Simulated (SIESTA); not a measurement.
The system is LaSe.

```
CELL_PARAMETERS angstrom
0.00000 3.03000 3.03000
3.03000 0.00000 3.03000
3.03000 3.03000 0.00000
ATOMIC_POSITIONS crystal
La 0.00000 0.00000 0.00000
Se 0.50000 0.50000 0.50000
```

| Item | Value |
| --- | --- |
| Program | SIESTA 5.4.2 |
| Task | single point |
| Functional | PBE |
| Potentials or basis | PseudoDojo 0.4 standard (PBE files) |
| Basis | DZP (energy shift 0.002 Ry; radii capped at 9.5 bohr) |
| Grid cutoff | 800 Ry |
| Energy shift | 0.002 Ry |
| k mesh | 8 × 8 × 8 |
| Occupations | fermi-dirac, width 0.05 eV |
| Spin | no spin polarisation |

On this cell: pressure 5.4 GPa; largest force zero by symmetry; band gap on the k mesh none (metal or under the smearing width).

The same run follows on a disturbed copy (atoms moved at random, drawn with an rms of 0.05 Å):

```
CELL_PARAMETERS angstrom
0.00000 3.03000 3.03000
3.03000 0.00000 3.03000
3.03000 3.03000 0.00000
ATOMIC_POSITIONS crystal
La 0.00798 0.00200 0.98853
Se 0.49705 0.49449 0.50852
```

Q: What does the disturbed cell give?

A: The energy (extrapolated to zero smearing) moves by +9.8 meV/atom; pressure 5.5 GPa; largest force 0.528 eV/Å; band gap on the k mesh none (metal or under the smearing width).

Forces in eV/Å, atoms in the order of the input:
```
La   0.272  0.200 -0.405
Se  -0.272 -0.199  0.406
```

Stress tensor (GPa, compression positive):
```
 5.43 -0.03  0.07
-0.03  5.38  0.06
 0.07  0.06  5.68
```

Caveats: semicore shells carry a single zeta, which can move pressures by several GPa and volumes by a few percent; the basis of atomic orbitals isn't converged, which shifts pressures, moduli and gaps.

Cost: of two timed runs behind this (PBE single point; inputs of 2 atoms), the shorter took 52 s of wall time and the longer 56 s, on one thread of Arm Neoverse V1. Launch command: `siesta < LaSe.fdf > LaSe.out 2>&1`. The hosts were shared, so the times are rough.
